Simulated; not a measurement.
A crystal relaxed with r2SCAN has space group R3m:H (No. 160) and a = 5.355 Å, c = 9.051 Å.

```
atom  site       x       y       z
  Ba    3a  0.3333  0.6667  0.6927
  Xx    3a  0.3333  0.6667  0.1342
   O    9b  0.0555  0.5277  0.1315
```

r2SCAN gives an indirect gap of 5.20 eV, from T to Γ–T (0.20 of the way from Γ); the least direct gap is 5.37 eV at Γ–T (0.22 of the way from Γ). The HSE06 gap is indirect, 6.41 eV (T to Γ–T (0.20 of the way from Γ)), below the direct gap of 6.59 eV at Γ–T (0.22 of the way from Γ). PBE gives an indirect gap of 4.64 eV, from T to Γ–T (0.20 of the way from Γ); the least direct gap is 4.81 eV at Γ–T (0.20 of the way from Γ). Meshes: r2SCAN 6×6×6, HSE06 4×4×4, PBE 6×6×6. r2SCAN's ε∞ is 3.0 along x and y, 2.4 along z.

Question: Which element is Xx?
A. Sn
B. Pb
C. C
D. Ge

Answer: C. Xx is C: BaCO3 (R3m) from a database structure. Ba is surrounded by 9 O at 2.74–2.85 Å; C is surrounded by 3 O at 1.29 Å; O is surrounded by 1 C at 1.29 Å and 3 Ba at 2.74–2.85 Å.

The values are computed, spin-unpolarised, and not measurements.

Spin-orbit coupling is left out.

Where an edge lies off the special points, it is a point of the mesh or the k point where a search put PBE's edge or least direct gap, reused for the other functionals, whose own edges may lie a little apart; PBE's own value is read along its path and can be a few hundredths of an eV high.

The meshes of the hybrids are coarse, so their gaps aren't converged to the digits shown.

Timing: 8 timed runs behind this (inputs of 5 atoms) needed 2.2 to 43 s of wall time each (median 25 s), on 4 threads of Arm Neoverse V1. For example: PBE band structure, 3.3 s; r2SCAN single point, 4.5 s; PBE relaxation, 23 s; r2SCAN relaxation, 26 s; HSE06 single point, 43 s. The times give a sense of scale, and aren't a controlled comparison. The hosts were shared with other jobs. The program was a development build.
